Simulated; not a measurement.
**⁹⁷Mo nuclear quadrupole resonance in Si3Mo5**

Cell: an entry of the Crystallography Open Database (COD), ions relaxed with PBE at fixed cell.

```cif
data_Si3Mo5
_symmetry_space_group_name_H-M 'I4/mcm'
_symmetry_Int_Tables_number 140
_cell_length_a 9.6200
_cell_length_b 9.6200
_cell_length_c 4.9000
_cell_angle_alpha 90.000
_cell_angle_beta 90.000
_cell_angle_gamma 90.000
loop_
_atom_site_label
_atom_site_type_symbol
_atom_site_symmetry_multiplicity
_atom_site_Wyckoff_symbol
_atom_site_fract_x
_atom_site_fract_y
_atom_site_fract_z
Si1 Si 4 a 0.0000 0.0000 0.2500
Si3 Si 8 h 0.6674 0.1674 0.5000
Mo7 Mo 4 b 0.5000 0.0000 0.7500
Mo9 Mo 16 k 0.0767 0.2240 0.0000
```

One atom of each set is listed; the run and its k-mesh use a cell of 16 atoms with edges of 7.23, 7.23, 7.23 Å.

All values are calculated (DFT, PBE, plane waves and PAW, scalar-relativistic, 420 eV cutoff, Γ-centred 8×8×8 k-points, Fermi–Dirac smearing 0.05 eV), not measured.

⁹⁷Mo: I = 5/2, Q = 255.0 mb (year-2017 value). Static lattice, zero field.

(1) At which frequencies do the ⁹⁷Mo NQR lines lie?

(2) And for 95Mo (I = 5/2, Q = -22.00 mb) on Mo9?

Results:

(1) For I = 5/2 and η = 0 the lines are 3|C_Q|/20 and twice that; η pulls their ratio below 2. At large η the states mix, and weaker lines appear at sums of the main ones; lines under 5 % of the strongest are left out.

| site | atoms | V_zz (10²¹ V/m²) | C_Q (MHz) | η | line frequencies (MHz) |
| --- | --- | --- | --- | --- | --- |
| Mo7 | 2 | 1.67 | 10.3 | 0.00 | 1.55, 3.09 |
| Mo9 | 8 | 4.63 | 28.6 | 0.76 | 6.42, 7.86, 14.3 |

(2) C_Q scales with Q to -2.46 MHz, with lines at 0.554, 0.678, 1.23 MHz.

An axis of threefold or higher order runs through Mo7, so V_zz lies along it and η is zero.

At this cell the principal stresses reach 5 GPa in size with PBE, which can matter for small gradients. The run finds no gap above 0.1 eV (a metal, or nearly one), so the gradients can move by 10 % or more with the k-mesh. Without spin–orbit coupling (the program notes it for Mo) the gradients can shift by some per cent, and by up to a factor of two, as the program warns.

Cost: the run behind this (16 atoms in its input) took 54 s (wall time) on 4 threads of Intel Xeon Platinum 8375C (Ice Lake), with a peak memory of 1.6 GiB. Launch command: `dft run input.yaml --threads 4 --pin off --max-ram 8192MiB --backend cpu --events-out ev --progress --plain --runs-dir out`. The host was shared with other jobs. The program was a development build.
